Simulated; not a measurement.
Runs of the program on CdTe. It takes space group F-43m (No. 216, cubic). Conventional cell: a = 6.410 Å, b = 6.410 Å, c = 6.410 Å, α = 90.00°, β = 90.00°, γ = 90.00°. Te (site symmetry -43m) is surrounded by 4 Cd at 2.78 Å. Cd (site symmetry -43m) has 4 Te at 2.78 Å as nearest neighbours.

| task | level | potentials or basis | k mesh | cutoff (eV) | basis error allowed | mesh quality | gap on the mesh (eV) | pressure (GPa) |
| --- | --- | --- | --- | --- | --- | --- | --- | --- |
| band structure | r2SCAN | all-electron LAPW, scalar-relativistic | 7 × 7 × 7 | 260 | 0.001 eV/atom | not flagged | 1.39 | (c) |
| single point | PBE0 | all-electron PAW datasets made for the crystal | 4 × 4 × 4 | 270 | - | coarse | 2.41 | 3.4 |
| single point | HSE06 | all-electron PAW datasets made for the crystal | 4 × 4 × 4 | 270 | - | coarse | (a) | 3.6 |
| single point | PBE | all-electron PAW datasets made for the crystal | 4 × 4 × 4 | 240 | - | coarse | (b) | 4.5 |

Alike in all rows: no spin polarisation; cell as given; smearing fermi-dirac 0.05 eV.

Fill in the values left out.

(a) 1.77; (b) 0.86; (c) 3.2.

Caveats: some runs use coarse meshes; spin-orbit coupling is left out, which moves the levels of the heavy elements.

A k mesh can miss the band edges, and the runs leave out spin-orbit coupling on Cd, Te.

The runs don't all hold the same shells in valence.

Wall times with 2 atoms in the input: PBE single point, 4.9 s; r2SCAN band structure, 25 s; HSE06 single point, 1.8 min; PBE0 single point, 2 min. They ran on one thread of Arm Neoverse V2. Launch command: `dft run input.yaml --threads 1 --pin off --max-ram 3072MiB --backend cpu --events-out ev --progress --plain --runs-dir out`. Each time covers all that its run computed. The hosts were shared, and the program was a development build.
